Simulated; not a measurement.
Sensitivity of the gradients in YH3O3 to the input

Cell: a Materials Project structure (computed, not necessarily an observed phase), taken as it stands.

Space group P2_1/m (No. 11); a = 6.3333, b = 3.5147, c = 6.4401 Å, β = 118.48°.

| site | Wyckoff | site symmetry | x | y | z |
| --- | --- | --- | --- | --- | --- |
| Y | 2e | m | 0.3421 | 0.2500 | 0.1733 |
| H3 | 2e | m | 0.8527 | 0.2500 | 0.6369 |
| H4 | 2e | m | 0.2666 | 0.2500 | 0.6327 |
| H5 | 2e | m | 0.8597 | 0.2500 | 0.1948 |
| O9 | 2e | m | 0.9069 | 0.2500 | 0.8058 |
| O10 | 2e | m | 0.3902 | 0.2500 | 0.5839 |
| O11 | 2e | m | 0.6866 | 0.2500 | 0.0933 |

One atom of each set is listed.

Reference run. Level of theory: DFT, PBE, plane waves and PAW, scalar-relativistic, 420 eV cutoff, Γ-centred 4×6×4 k-points, Fermi–Dirac smearing 0.02 eV.

Task: The input is changed as follows: `kpoints.mp_grid.shift`: not typed → [0.5, 0.5, 0.5]; `crystal.symmetry`: not typed → {detect: false}. What happens to V_zz (10²¹ V/m²) and η?

Result: 

```json
{"site": "Y", "V_zz reference": "-6.20", "η reference": "0.63", "V_zz changed": "-6.20", "η changed": "0.63"}
{"site": "H3", "V_zz reference": "4.27", "η reference": "0.01", "V_zz changed": "4.27", "η changed": "0.01"}
{"site": "H4", "V_zz reference": "4.27", "η reference": "0.01", "V_zz changed": "4.27", "η changed": "0.01"}
{"site": "H5", "V_zz reference": "4.21", "η reference": "0.03", "V_zz changed": "4.21", "η changed": "0.03"}
{"site": "O9", "V_zz reference": "11.84", "η reference": "0.03", "V_zz changed": "11.84", "η changed": "0.03"}
{"site": "O10", "V_zz reference": "12.18", "η reference": "0.03", "V_zz changed": "12.18", "η changed": "0.03"}
{"site": "O11", "V_zz reference": "11.71", "η reference": "0.08", "V_zz changed": "11.71", "η changed": "0.08"}
```

All printed values agree. SCF iterations: 7 and 7.

On the reference run: Without spin–orbit coupling (the program notes it for Y) the gradients can shift by some per cent, and by up to a factor of two, as the program warns.

Time and hardware: of two timed runs behind this (inputs of 14 atoms), the shorter needed 25 s of wall time and the longer 39 s, on one thread of Intel Xeon Platinum 8488C (Sapphire Rapids). Launch command: `dft run input.yaml --threads 1 --pin off --max-ram 2560MiB --backend cpu --events-out ev --progress --plain --runs-dir out`. The hosts were shared with other jobs. The program was a development build.
